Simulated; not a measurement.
# ThSiO4, one structure, two calculations

Cell: a COD entry, its atoms then relaxed with PBE in this cell.

Space group I4_1/amd:1 (No. 141); a = 7.0000, c = 6.3200 Å.

| site | Wyckoff | site symmetry | x | y | z |
| --- | --- | --- | --- | --- | --- |
| Th | 4a | -4m2 | 0.0000 | 0.0000 | 0.0000 |
| Si | 4b | -4m2 | 0.0000 | 0.0000 | 0.5000 |
| O | 16h | .m. | 0.0000 | 0.1794 | 0.3351 |

One atom of each set is listed; the run and its k-mesh use a cell of 12 atoms with edges of 5.87, 5.87, 5.87 Å.

First run. Computed with an electronic-structure code: DFT, PBE, plane waves and PAW, scalar-relativistic, 420 eV cutoff, Γ-centred 5×5×5 k-points, Fermi–Dirac smearing 0.02 eV.

| site | V_zz (10²¹ V/m²) | η |
| --- | --- | --- |
| Th | 0.46 | 0.00 |
| Si | -1.90 | 0.00 |
| O | 4.80 | 0.17 |

Second run. The same atoms and settings, except that spin–orbit coupling is included (fully relativistic PAW files).

**Question.** What does the second run give?

**Answer.** 

```csv
site,V_zz,η,change of V_zz
Th,0.70,0.00,+0.24
Si,-1.90,0.00,0.00
O,4.82,0.18,+0.02
```

The largest change of V_zz is on Th, from 0.46 to 0.70.

At this cell the PBE pressure is 11 GPa, so with PBE the cell would grow if it were relaxed. The entry's cell may itself be off. The database positions were far from equilibrium, so the relaxed structure may not be the compound's real one.

Timing: of two timed runs behind this (inputs of 12 atoms), the shorter took 97 s of wall time and the longer 2.1 min, on one thread of AMD EPYC 7R43 (Zen 3). Launch command: `dft run input.yaml --threads 1 --pin off --max-ram 3072MiB --backend cpu --events-out ev --progress --plain --runs-dir out`. The hosts were shared with other jobs. The program was a development build.
